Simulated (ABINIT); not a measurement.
A run of ABINIT 10.8.3 (patched build) is set up as follows.

File run.abi:

```
# Datasets: one volume each
ndtset 7
scalecart1 3*0.9795861087
scalecart2 3*0.9864848297
scalecart3 3*0.9932883884
scalecart4 3*1.0000000000
scalecart5 3*1.0066227096
scalecart6 3*1.0131594038
scalecart7 3*1.0196128224

# Pseudopotentials
pp_dirpath "./"
pseudos "Sr.GGA_PBE-JTH.xml, Fe.GGA_PBE-JTH.xml, O.GGA_PBE-JTH.xml"

# Structure
acell 3*1.0 Angstrom
rprim
     3.8288137933     0.0000000000     0.0000000000
     0.0000000000     3.8288137933     0.0000000000
     0.0000000000     0.0000000000     3.8288137933
ntypat 3
znucl 38 26 8
natom 5
typat 1 2 3 3 3
xred
     0.0000000000     0.0000000000     0.0000000000
     0.5000000000     0.5000000000     0.5000000000
     0.5000000000     0.5000000000     0.0000000000
     0.5000000000     0.0000000000     0.5000000000
     0.0000000000     0.5000000000     0.5000000000

# Plane-wave basis
ecut 26.0
pawecutdg 48.0
pawxcdev 0

# k points
kptopt 1
ngkpt 7 7 7
nshiftk 1
shiftk 0.0 0.0 0.0

# Exchange and correlation
ixc -116133

# Bands and occupations
nband 28
occopt 3
tsmear 0.05 eV

# Spin
nsppol 2
spinat
     0.0000000000     0.0000000000     0.0000000000
     0.0000000000     0.0000000000     3.0000000000
     0.0000000000     0.0000000000     0.0000000000
     0.0000000000     0.0000000000     0.0000000000
     0.0000000000     0.0000000000     0.0000000000

# SCF cycle
nstep 100
tolvrs 1.0e-9

# Output
iomode 3
prtwf 0
prtden 0
prteig 0
prtebands 0
enunit 2
```

Potentials or basis: JTH PAW PBE v2.0.

Run with:

```bash
$ mpirun --bind-to none -np 4 abinit run.abi > log 2>&1
```

(1) Predict the equilibrium volume.

(2) What does it give for the bulk modulus?

Results:

(1) 10.79 Å³/atom (rough: see the caveat).

(2) 172 GPa (rough).

Caveat: pressures at fixed basis lie under the slope of the energies; the fit is doubtful: noisy points or a state that changes with volume; the PAW data sets were made with another functional, which shifts forces and pressure a little.

Run time: the PBEsol equation of state behind this (5 atoms in its input) needed 10 min (wall time) on 4 MPI ranks of AMD EPYC 7R43 (Zen 3). The host was shared, so the time is rough.
